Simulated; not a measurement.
Bi2SO2:

```
CELL_PARAMETERS angstrom
3.87730 0.00000 0.00000
0.00000 11.96369 0.00000
0.00000 0.00000 3.84260
ATOMIC_POSITIONS crystal
Bi 0.08066 0.35612 0.00000
Bi 0.91934 0.64388 0.00000
Bi 0.58066 0.14388 0.50000
Bi 0.41934 0.85612 0.50000
S 0.50000 0.50000 0.50000
S 0.00000 0.00000 0.00000
O 0.05900 0.24911 0.50000
O 0.94100 0.75089 0.50000
O 0.55900 0.25089 0.00000
O 0.44100 0.74911 0.00000
```

The cell comes from a database or a generator and needn't be the stable form of this composition.

Base run:

| Quantity | Value |
| --- | --- |
| Program | unnamed code |
| Functional | LDA |
| Potentials or basis | built-in PAW |
| Cutoff | 420 eV |
| Density cutoff | 1680 eV |
| k mesh | 6 × 2 × 6 |
| Occupations | fixed |
| Spin | no spin polarisation |

Its results: band gap on the k mesh 0.77 eV, indirect (least direct gap 1.09 eV); pressure -4.0 GPa; largest force 0.102 eV/Å.

Task: The run is repeated on the same cell with these changes: functional from LDA to r2SCAN; cutoff from 420 eV to 500 eV; density cutoff from 1680 eV to 2000 eV; level from lda to r2scan. What comes out?

Result: Band gap on the k mesh 1.20 eV, indirect (least direct gap 1.57 eV); pressure 0.2 GPa; largest force 0.077 eV/Å.

Caveats: spin-orbit coupling is left out, which as a rule narrows the gap of such compounds by several tenths of an eV; the PAW data sets come from PBE, with cores solved anew for the run's functional, which leaves a small shift of forces and pressure.

Not every run made on this cell is shown here.

Wall times with 10 atoms in the input: LDA band structure, 11 s; r2SCAN band structure, 21 s. They ran on 2 threads of AMD EPYC 7R13 (Zen 3). Launch command: `dft run input.yaml --threads 2 --pin off --max-ram 29491MiB --backend cpu --events-out ev --progress --plain --runs-dir out`. Each time covers all that its run computed. The hosts were shared, and the program was a development build.
